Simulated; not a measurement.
**A run on Ga2AsP that went wrong**

The input below was meant for crystalline Ga2AsP, with PBE, plane waves and PAW.

```yaml
crystal:
  lattice:
    - [1.965109438, 1.134556463, 6.4172648725]
    - [-1.965109438, 1.134556463, 6.4172648725]
    - [0.0, -2.2691129261, 6.4172648725]
  atoms:
    - { symbol: Ga, position: [0.9975557, 0.9975557, 0.9975557] }
    - { symbol: Ga, position: [0.50249104, 0.50249104, 0.50249104] }
    - { symbol: P, position: [0.62501978, 0.62501978, 0.62501978] }
    - { symbol: As, position: [0.12493347, 0.12493347, 0.12493347] }
basis:
  ecutwfc: 420
kpoints:
  mp_grid: { grid: [12, 12, 12] }
hamiltonian:
  xc: optb88
scf:
  occupations: { method: gaussian, width: 0.02 }
output:
  forces: true
  stress: true
  eigenvalues: true
```

Command:

```bash
dft run input.yaml --threads 1 --pin off --max-ram 2560MiB --backend cpu --events-out ev --progress --plain --runs-dir out
```

Output, shortened:

```text
Error: YAML parse error: error: line 16 column 7: hamiltonian.xc: unknown variant `optb88`, expected one of `lda`, `lda-pw`, `pw92`, `pbe`, `pbesol`, `rpbe`, `revpbe`, `blyp`, `pbe0`, `revpbe0`, `b3lyp`, `b3lyp5`, `hse06`, `wpbeh`, `hiss`, `lc_wpbe`, `cam_b3lyp`, `hf`, `r2scan`, `r2scanh`, `r2scan0`, `r2scan50`
  --> <input>:16:7
   |
14 |   mp_grid: { grid: [12, 12, 12] }
15 | hamiltonian:
16 |   xc: optb88
   |       ^ hamiltonian.xc: unknown variant `optb88`, expected one of `lda`, `lda-pw`, `pw92`, `pbe`, `pbesol`, `rpbe`, `revpbe`, `blyp`, `pbe0`, `revpbe0`, `b3lyp`, `b3lyp5`, `hse06`, `wpbeh`, `hiss`, `lc_wpbe`, `cam_b3lyp`, `hf`, `r2scan`, `r2scanh`, `r2scan0`, `r2scan50`
17 | scf:
18 |   occupations: { method: gaussian, width: 0.02 }
   |
```

Problem. What is the cause?
A. A Hubbard U on a shell that the atom lacks
B. Plain mixing at a large step in a long cell
C. Two atoms' positions swapped
D. A functional's name that the program doesn't know
E. A key that the program doesn't know

Solution. D. The name isn't in the program's list. The cure is a listed name.

The change to the input:

```diff
 hamiltonian:
-  xc: optb88
+  xc: pbe
```

With the mended input the run converges and gives a pressure of 2.66 GPa, a largest force of 0.038 eV/Å, a gap on the mesh of 1.00 eV.

Time of the mended run: 69 s on 1 thread of Arm Neoverse V2 (shared host), peak memory 0.58 GiB.